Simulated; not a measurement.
Runs of the program on Al2O3. It takes space group R-3 (No. 148, trigonal). The conventional cell has a = 4.798 Å, b = 4.798 Å, c = 13.388 Å, α = 90.00°, β = 90.00°, γ = 120.00°. Al (site symmetry 3) is surrounded by 6 O at 1.83 to 2.00 Å. Around Al (site symmetry -3) lie 6 O at 1.92 Å. Al (site symmetry -3) is surrounded by 6 O at 1.91 Å. Around O (site symmetry 1) lie 4 Al at 1.83 to 2.00 Å. Measurements of this composition are mostly on another form, of space group No. 167.

```tsv
task	level	cell	k mesh	cutoff (eV)	points for each segment of the path	mesh quality	gap on the mesh (eV)	pressure (GPa)	relaxed volume (Å³/atom)	largest force (eV/Å)
single point	PBE	as given	7 × 7 × 7	250	-	not flagged	5.83	(c)	-	(b)
band structure	r2SCAN	as given	7 × 7 × 7	500	10	not flagged	6.94	0.8	-	0.04
relaxation of cell and atoms	PBEsol+D3(BJ)	relaxed	7 × 7 × 7	420	-	not flagged	6.01	0.0	8.84	-
single point	PBE	as given	2 × 2 × 2	420	-	coarse	6.08	7.9	-	0.23
single point	PBE	as given	3 × 3 × 3	420	-	coarse	6.09	8.0	-	0.25
relaxation of cell and atoms	BLYP+D3(BJ)	relaxed	7 × 7 × 7	420	-	not flagged	(d)	0.0	8.96	-
band structure	LDA	as given	7 × 7 × 7	420	10	not flagged	5.98	(a)	-	0.07
relaxation of cell and atoms	PBEsol	relaxed	7 × 7 × 7	420	-	not flagged	5.83	0.0	9.00	-
```

Alike in all rows: potentials or basis built-in PAW; no spin polarisation; smearing fermi-dirac 0.05 eV.

Question: Fill in the values left out.

Answer: (a) -3.9; (b) 0.68; (c) 11.3; (d) 6.12.

Caveats: some runs use coarse meshes; odd divisions of the mesh miss points on the zone boundary, where band edges often lie, so the gap on the mesh can be too wide (some runs); the PAW data sets come from PBE, with cores solved anew for the run's functional, which leaves a small shift of forces and pressure (some runs); the plane-wave basis is chosen anew once the cell has moved, so the energies of steps on either side of that aren't comparable (some runs); the pressure holds a Pulay correction of +88.3 GPa for the finite cutoff (some runs); the cutoff lies under the one recommended for these potentials (some runs).

A k mesh can miss the band edges.

Wall-clock times with 10 atoms in the input: PBE single point (3 runs), 0.47 to 2.3 s each; LDA band structure, 16 s; r2SCAN band structure, 26 s; PBEsol cell relaxation, 27 s; BLYP+D3(BJ) cell relaxation, 29 s; PBEsol+D3(BJ) cell relaxation, 47 s. They ran on 4 threads of Arm Neoverse N1 or Arm Neoverse V1. Launch command: `dft run input.yaml --threads 4 --pin off --max-ram 11264MiB --backend cpu --events-out ev --progress --plain --runs-dir out`. Each time covers all that its run computed. The hosts were shared with other jobs. The program was a development build.
